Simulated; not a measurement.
The system is Ti3Sn.

```
Sn Ti
1.0
     4.15693    0.00000    0.00000
     0.00000    4.15693    0.00000
     0.00000    0.00000    4.15693
Sn Ti
1 3
Direct
  0.00000 0.00000 0.00000
  0.00000 0.50000 0.50000
  0.50000 0.00000 0.50000
  0.50000 0.50000 0.00000
```

Measurements of this composition are mostly on another form, of space group No. 194.

A run of the program on this cell left the log below. Logs are shortened: lines on timing, memory, paths and dates and some standing lists are left out, and cuts for length are marked.

```text
Warning: RAYON_NUM_THREADS=2 ignored (pool sized by the plan → 2); use --threads N
LAPW: plane waves up to 7.291 Å⁻¹, error target 2.0e-3 eV per atom; small_component_spin mean_spin; Ti in spheres of 1.449 Å, 12 of its electrons in bands, Dirac shells []; Sn in spheres of 1.491 Å, 22 of its electrons in bands, Dirac shells [] (how accurate: hamiltonian.pseudopotentials.lapw.basis_error, Limitations)
Engine: dft, aarch64-unknown-linux-gnu
Pseudopotentials: kind: all_electron
Pseudopotential: Sn, LAPW, valence charge 22, lapw/all_electron/scalar/gaussian/Sn, Koelling and Harmon's equation, gaussian nucleus
Pseudopotential: Ti, LAPW, valence charge 12, lapw/all_electron/scalar/gaussian/Ti, Koelling and Harmon's equation, gaussian nucleus
Functional definition: PBEsol
  exchange = pbesol_x
  correlation = pbesol_c
Crystal: 4 atoms, lattice volume = 71.832 Å³
Basis set: ecut = 202.5200819513343 eV, 461 PW (Γ), exchange–correlation at level 2
Bands: 35, of which v1, the nominal top of the filled ones, is band 29 counted from 1 (28 counted from 0)
Symmetry: 48 space group operations
Space group: Pm-3m (ITA 221), of the structure as read, at distance tolerance 4.2e-5 Å
k-points: 20 of 343
Non-local potential: Sn, projectors of the file, none
Non-local potential: Ti, projectors of the file, none
Initial density: superposition of atomic densities (chi_scale 0.1, normalization cell, long waves kept (reshape's long-wave potential 0.00 eV rms))
Initial wavefunctions: plane waves of lowest kinetic energy (no species holds an atomic orbital)
Functional: x = pbesol(κ = 0.804, μ = 0.12345679012345678), c = pbesol(β = 0.046)
iter 1 solved again at ethr=1.20e-3 eV; its pass at ethr=1.00e-1 eV (dr2=6.96e-1 eV) is discarded
[... 12 lines left out ...]
SCF 1 converged in 9 iterations: F = -237638.997192 eV  dr2 = 4.53e-8
NSCF: frozen V_eff on 41 k-points
SCF converged after 9 iterations
Free energy (F): -237638.997192 eV
Harris-Foulkes:  -237638.997192 eV  (|F-HF|=4.52e-8)
Internal energy: -237638.953724 eV  (E = F + TS)
E sigma→0 (E₀):  -237638.975458 eV
Entropy (-TS):   -0.043468 eV (-10.867 meV/atom)
Fermi energy:    15.351847 eV
--- Per-component energies (eV) ---
  E_band       = -1056.210094
  E_kinetic    = 246972.498733
  E_xc         = -7789.730963
  E_electrostatic = -476821.721493  (all electrons and nuclei)
  E_smearing   = -0.043468  (= −TS)
  E_closure    = 0.000000  (closes the sum)
  E_atoms      = -237611.862813  (free atoms, spherical and without spin; not in F)
  Σ components = -237638.997192   (vs F -237638.997192, Δ=0.00e0)
  Basis errors (estimates in eV, not in F): energy 3.1e-4 per atom: plane waves 2.4e-4 (1.2e-4 summed), levels above the bands 1.2e-18, relativity 1.2e-8, radial functions 7.4e-5, core shells 2.3e-8; eigenvalues (radial functions only) 1.9e-6; not estimated: angular momenta, meshes, grids; target (lapw.basis_error) 2.0e-3; muffin-tin radii Ti 1.449 Å, Sn 1.491 Å
--- Forces (eV/Å), atoms counted from 1 ---
  atom   1  Sn    -0.00000000    -0.00000000     0.00000000
  atom   2  Ti     0.00000000     0.00000000    -0.00000000
  atom   3  Ti     0.00000000    -0.00000000    -0.00000000
  atom   4  Ti     0.00000000    -0.00000000    -0.00000000
  max |Σ_I F_I| component: 4.27e-31 eV/Å
--- Stress (GPa, compression-positive) ---
       -3.679363       0.000000       0.000000
        0.000000      -3.679363       0.000000
        0.000000       0.000000      -3.679363
  P = ⅓ Tr σ = -3.6794 GPa (-36.794 kbar)
--- Band table (eV; the first three rows and the last of 20) ---
  k-point 0: bands = ["-113.3554", "-69.1903", "-69.1903", "-69.1903", "-41.2125", "-41.1028", "-41.1028", "-17.7449", "-17.7449", "-17.7449", "-17.5632", "-17.5632", "-17.5632", "-17.2498", "-17.2498", "-17.2498", "-5.5707", "-5.5707", "-5.5687", "-5.5687", "-5.5687", "5.7358", "12.3365", "13.5551", "13.5551", "14.2317", "14.2317", "14.2317", "14.9470", "14.9470", "14.9470", "16.8593", "16.8593", "16.8593", "18.0916"]
  k-point 1: bands = ["-113.3554", "-69.1903", "-69.1903", "-69.1903", "-41.2077", "-41.1075", "-41.1027", "-17.7342", "-17.7342", "-17.7311", "-17.5673", "-17.5673", "-17.5651", "-17.2684", "-17.2572", "-17.2572", "-5.5688", "-5.5685", "-5.5668", "-5.5668", "-5.5656", "5.9065", "12.2774", "12.9911", "13.7258", "13.9715", "13.9715", "14.2956", "15.0962", "15.0962", "15.1934", "16.7475", "17.1249", "17.1249", "17.9427"]
  k-point 2: bands = ["-113.3554", "-69.1904", "-69.1903", "-69.1903", "-41.1946", "-41.1205", "-41.1026", "-17.7061", "-17.7061", "-17.6951", "-17.5798", "-17.5798", "-17.5695", "-17.3149", "-17.2744", "-17.2744", "-5.5680", "-5.5645", "-5.5626", "-5.5626", "-5.5540", "6.3723", "11.2214", "13.0638", "13.5741", "13.5741", "14.1875", "14.4619", "15.3720", "15.3720", "15.5594", "16.4761", "17.3004", "17.3004", "17.5020"]
  k-point 19: bands = ["-113.3554", "-69.1904", "-69.1904", "-69.1904", "-41.1422", "-41.1367", "-41.1367", "-17.7852", "-17.7808", "-17.7808", "-17.7006", "-17.4352", "-17.4352", "-17.4318", "-17.1935", "-17.1935", "-5.5754", "-5.5754", "-5.5753", "-5.5327", "-5.5327", "7.7374", "12.1935", "12.6233", "12.6233", "13.6861", "13.6861", "13.8674", "15.6826", "15.7960", "15.7960", "15.9385", "16.9815", "16.9815", "17.0574"]
```

**Question.** Write the input and the command behind it.

**Answer.** Band structure with PBEsol, no spin polarisation. The files as run (others can give the same):

input.yaml
```yaml
crystal:
  lattice:
    - [4.15692889, 0.0, 0.0]
    - [0.0, 4.15692889, 0.0]
    - [0.0, 0.0, 4.15692889]
  atoms:
    - { symbol: Sn, position: [0.0, 0.0, 0.0] }
    - { symbol: Ti, position: [0.0, 0.5, 0.5] }
    - { symbol: Ti, position: [0.5, 0.0, 0.5] }
    - { symbol: Ti, position: [0.5, 0.5, 0.0] }
kpoints:
  mp_grid: { grid: [7, 7, 7] }
  band_path:
    path:
      - [0.0, 0.0, 0.0]
      - [0.0, 0.5, 0.0]
      - [0.5, 0.5, 0.0]
      - [0.0, 0.0, 0.0]
      - [0.5, 0.5, 0.5]
      - [0.0, 0.5, 0.0]
    npoints: 8
scf:
  occupations: { method: fermi_dirac, width: 0.05 }
hamiltonian:
  xc: pbesol
  pseudopotentials: { kind: all_electron, lapw: { basis_error: 0.002 } }
output:
  forces: true
  stress: true
  eigenvalues: true
```

Potentials or basis: all-electron LAPW, scalar-relativistic.
Command:
```console
$ dft run input.yaml --threads 2 --pin off --max-ram 8192MiB --backend cpu --events-out ev --progress --plain --runs-dir out
```

Caveat: spin-orbit coupling is left out, which moves the levels of the heavy elements.

Run time: the PBEsol band structure behind this (4 atoms in its input) needed 8.3 s (wall time) on 2 threads of Arm Neoverse V2, with a peak memory of 0.34 GiB. The host was shared, and the program was a development build.
